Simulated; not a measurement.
## How much do the gradients of RbCrO3F depend on the method?

Cell: a computed structure from the Materials Project (it need not be an observed phase), taken as it stands.

Space group P2_12_12_1 (No. 19); a = 7.1350, b = 7.8289, c = 8.1156 Å.

| site | Wyckoff | site symmetry | x | y | z |
| --- | --- | --- | --- | --- | --- |
| Rb | 4a | 1 | 0.2497 | 0.8983 | 0.6288 |
| Cr | 4a | 1 | 0.2445 | 0.3983 | 0.6203 |
| O9 | 4a | 1 | 0.2441 | 0.2667 | 0.4656 |
| O13 | 4a | 1 | 0.2460 | 0.2906 | 0.7917 |
| O17 | 4a | 1 | 0.0596 | 0.5195 | 0.6141 |
| F | 4a | 1 | 0.9511 | 0.9682 | 0.3860 |

One atom of each set is listed.

First run. Level of theory: DFT, PBE, plane waves and PAW, scalar-relativistic, 420 eV cutoff, Γ-centred 3×3×3 k-points, Fermi–Dirac smearing 0.02 eV.

```json
{"site": "Rb", "V_zz (10²¹ V/m²)": "-2.06", "η": "0.05"}
{"site": "Cr", "V_zz (10²¹ V/m²)": "5.40", "η": "0.08"}
{"site": "O9", "V_zz (10²¹ V/m²)": "-4.95", "η": "0.78"}
{"site": "O13", "V_zz (10²¹ V/m²)": "-5.04", "η": "0.78"}
{"site": "O17", "V_zz (10²¹ V/m²)": "-5.17", "η": "0.78"}
{"site": "F", "V_zz (10²¹ V/m²)": "10.28", "η": "0.05"}
```

Second run. The same atoms and settings, except that the functional is r2SCAN and the cutoff is 500 eV.

Q: What does the second run give?

A: 

```json
{"site": "Rb", "V_zz": "-2.16", "η": "0.06", "change of V_zz": "-0.10"}
{"site": "Cr", "V_zz": "4.67", "η": "0.10", "change of V_zz": "-0.73"}
{"site": "O9", "V_zz": "-5.36", "η": "0.72", "change of V_zz": "-0.41"}
{"site": "O13", "V_zz": "-5.46", "η": "0.72", "change of V_zz": "-0.42"}
{"site": "O17", "V_zz": "-5.57", "η": "0.72", "change of V_zz": "-0.40"}
{"site": "F", "V_zz": "10.49", "η": "0.04", "change of V_zz": "+0.21"}
```

The largest change of V_zz is on Cr, from 5.40 to 4.67. In per cent, |V_zz| changes by +5 on Rb, -14 on Cr, +8 on O, +2 on F (all sites that start above 0.5).

Without spin–orbit coupling (the program notes it for Rb) the gradients can shift by some per cent, and by up to a factor of two, as the program warns.
For the first run: The largest force is 0.7 eV/Å, so the atoms aren't at the calculated equilibrium and relaxing them would move these values.
For the second run: At this cell the principal stresses reach 5 GPa in size with r2SCAN, which can matter for small gradients. The largest force is 1.3 eV/Å, so the atoms aren't at the calculated equilibrium and relaxing them would move these values.

Time and hardware: of two timed runs behind this (inputs of 24 atoms), the shorter needed 70 s of wall time and the longer 2.4 min, on one thread of Arm Neoverse V2. Launch command: `dft run input.yaml --threads 1 --pin off --max-ram 2560MiB --backend cpu --events-out ev --progress --plain --runs-dir out`. The hosts were shared, so the times are rough. The program was a development build.
